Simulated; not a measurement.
A surface is cut from this relaxed crystal of PW:

```cif
data_structure
_symmetry_space_group_name_H-M 'P 1'
_symmetry_Int_Tables_number 1
_cell_length_a 5.7399
_cell_length_b 3.2653
_cell_length_c 6.2075
_cell_angle_alpha 90.000
_cell_angle_beta 90.000
_cell_angle_gamma 90.000
_cell_volume 116.34
loop_
_atom_site_label
_atom_site_type_symbol
_atom_site_fract_x
_atom_site_fract_y
_atom_site_fract_z
_atom_site_occupancy
P1 P 0.81448 0.75000 0.56749 1
P2 P 0.18552 0.25000 0.43251 1
P3 P 0.68552 0.25000 0.06749 1
P4 P 0.31448 0.75000 0.93251 1
W1 W 0.98621 0.75000 0.18735 1
W2 W 0.01379 0.25000 0.81265 1
W3 W 0.51379 0.25000 0.68735 1
W4 W 0.48621 0.75000 0.31265 1
```

Miller indices refer to the conventional cell of Pnma (No. 62), a = 5.740 Å, b = 3.265 Å, c = 6.207 Å, α = 90.00°, β = 90.00°, γ = 90.00°.

The (001) slab of 12 planes, 8.5 Å thick with 15 Å of vacuum as cut; outer planes P (top) and P (bottom).

Computed with an electronic-structure code, DFT r2SCAN, scalar-relativistic, plane waves, PAW. Cutoff 500 eV; k points 11×6×1 on the computed 12-atom cell (Γ-centred); Gaussian smearing, width 0.10 eV; no spin polarisation. The cell repeats along c with a dipole correction in the vacuum.

The slab's middle planes relax by over 3 % too, so it holds no bulk-like region.

Results for the relaxed slab:

- Surface energy (mean of both faces): 2.32 J/m²
- Work function: 4.89 eV

Relaxation lowers the energy by 0.165 J/m² a face; the largest move is 0.141 Å.

```
plane (bottom to top) atoms spacing to next, bulk (Å) relaxed (Å) change (%)
                    1      P                      0.744        0.848       +13.9
                    2      W                      0.778        0.571       -26.6
                    3      W                      0.744        0.867       +16.5
                    4      P                      0.838        0.782        -6.6
                    5      P                      0.744        0.694        -6.7
                    6      W                      0.778        0.893       +14.8
                    7      W                      0.744        0.694        -6.7
                    8      P                      0.838        0.782        -6.6
                    9      P                      0.744        0.867       +16.5
                   10      W                      0.778        0.571       -26.6
                   11      W                      0.744        0.848       +13.9
                   12      P
```

Spin-orbit coupling is left out, which matters for the bands of heavy elements.

Wall time of the runs, where recorded: r2SCAN single point (2 runs, 8 to 12 atoms), 20 to 53 s each on one thread (processor not recorded); r2SCAN relaxation (12 atoms), 6.4 min on one thread (processor not recorded); r2SCAN cell relaxation (8 atoms), 6.4 min on 2 threads of Intel Xeon at 2.5 GHz (Skylake/Cascade Lake). Launch command of the longest: `dft run input.yaml --threads 2 --pin off --max-ram 5120MiB --backend cpu --events-out ev --progress --plain --runs-dir out`. This isn't a like-for-like benchmark. Some hosts were shared with other jobs. The program was a development build.
